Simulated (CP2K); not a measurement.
SbAs:

```
CELL_PARAMETERS angstrom
4.39571 0.00000 0.00000
2.51574 3.60463 0.00000
2.51574 1.31207 3.35736
ATOMIC_POSITIONS crystal
Sb 0.77090 0.77090 0.77090
As 0.22910 0.22910 0.22910
```

The cell is a database's computed one.

Base run:

| Quantity | Value |
| --- | --- |
| Program | CP2K 2026.2 |
| Functional | PBE |
| Dispersion | D3 |
| Potentials or basis | POTENTIAL_UZH Sb GTH-PBE-q5, As GTH-PBE-q5; TZVP-MOLOPT-PBE-GTH basis |
| Density cutoff | 6123 eV |
| k mesh | 8 × 8 × 8 |
| Occupations | fermi-dirac, width 0.05 eV |
| Spin | no spin polarisation |

Its results: band gap on the k mesh none (metal or under the smearing width); pressure 0.7 GPa; largest force 0.233 eV/Å.

Q: The run is repeated on the same cell with these changes: dispersion from D3 to none. What comes out?

A: Band gap on the k mesh none (metal or under the smearing width); pressure 1.9 GPa; largest force 0.256 eV/Å.

Dispersion adds attraction, which lowers the pressure at fixed volume and, as a term added to the energy, leaves the levels alone.

Caveats: the basis of atomic orbitals isn't converged, which shifts pressures, moduli and gaps; pairwise dispersion overbinds metals, which lowers pressure and volume (some runs).

Wall times with 2 atoms in the input: PBE+D3 single point, 13 s; PBE single point, 13 s. They ran on one thread of Arm Neoverse V2. Launch command: `OMP_NUM_THREADS=1 cp2k.psmp -i sbas_scf.inp -o sbas_scf.out`. Each time covers all that its run computed. The hosts were shared with other jobs, which can slow a run.
